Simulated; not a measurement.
**Reading a calculation: MgBr2**

Computed with an electronic-structure code (plane waves, PAW, 420 eV cutoff): PBE, scalar-relativistic, no spin polarisation, 10×10×6 k-mesh, Gaussian smearing of 0.05 eV; PAW files: the program's generated set soft_2.

The chain of runs began from a cell as deposited in COD, expanded in volume. Of that entry: the entry's cell lengths or inner coordinates differ somewhat from later room-temperature determinations. The relaxation kept the space group but changed the cell's proportions, one axis by 9 % at equal volume, so the results may not describe the measured structure. The database's entry of this formula in the relaxed cell's space group, P-3m1, has axes of 3.810 × 3.810 × 6.260 Å and 26.23 Å³/atom (1963), the relaxed one 3.883 × 3.883 × 7.275 Å and 31.67.

The relaxed structure (symmetry read at 0.01 Å). Symmetry: P-3m1, No. 164, trigonal system. The conventional cell has a = 3.883 Å, b = 3.883 Å, c = 7.275 Å, α = 90.00°, β = 90.00°, γ = 120.00°. Mg (site symmetry -3m) has 6 Br at 2.70 Å as nearest neighbours. Around Br (site symmetry 3m) lie 3 Mg at 2.70 Å. (Neighbours are counted to 15 % beyond the shortest distance.)

Results at this level of theory:

- Volume: 31.67 Å³/atom
- Band gap: 4.47 eV
- Smallest direct gap: 4.47 eV
- Bader charges: Mg 1.67; Br -0.84 e
- Formation energy from the elements (0 K, uncorrected): -1.51 eV/atom

Formal charges Mg²⁺, Br⁻ balance and leave closed shells on every ion, so a band insulator is expected, and the gap is 4.47 eV.

It is direct, 4.47 eV. Within 0.6 eV of the edges the projected states are 100 % Br 4p at the top of the valence band and 64 % Mg 3s at the bottom of the conduction band. Crossing the gap moves an electron from the anion's filled p shell to the metal's empty orbitals, as in ionic insulators.

Problem. What fixes the bond lengths?

Solution. Shannon's ionic radii give a check on the bond lengths: Mg²⁺ with 6 neighbours 0.72 Å + Br⁻ 1.96 Å (six-fold value) = 2.68 Å against a computed mean of 2.70 Å. Sums and bonds agree within 3 %, so ion sizes set the bond lengths.

Bader charges against formal ones: Mg +1.67 (+2), Br −0.84 (−1). The cations give up 84 % of the formal charge; Bader charges stay under formal ones because the anions' density reaches into the cations' basins, though a share this high marks a strongly ionic bond.

Semilocal functionals underestimate band gaps, commonly by a third or more. The structure is built of weakly bound layers, and this functional has no dispersion term, so their spacing and all that hangs on it (volume, the soft elastic constants, low modes, dielectric constants) are poorly given.

Time and hardware: the PBE single point behind this (3 atoms in its input) took 23 s on 2 threads of Arm Neoverse V2, with a peak memory of 0.51 GiB. Command: `dft run input.yaml --threads 2 --pin off --max-ram 2662MiB --backend cpu --events-out ev --progress --plain --runs-dir out`. The host was shared with other jobs. The program was a development build.
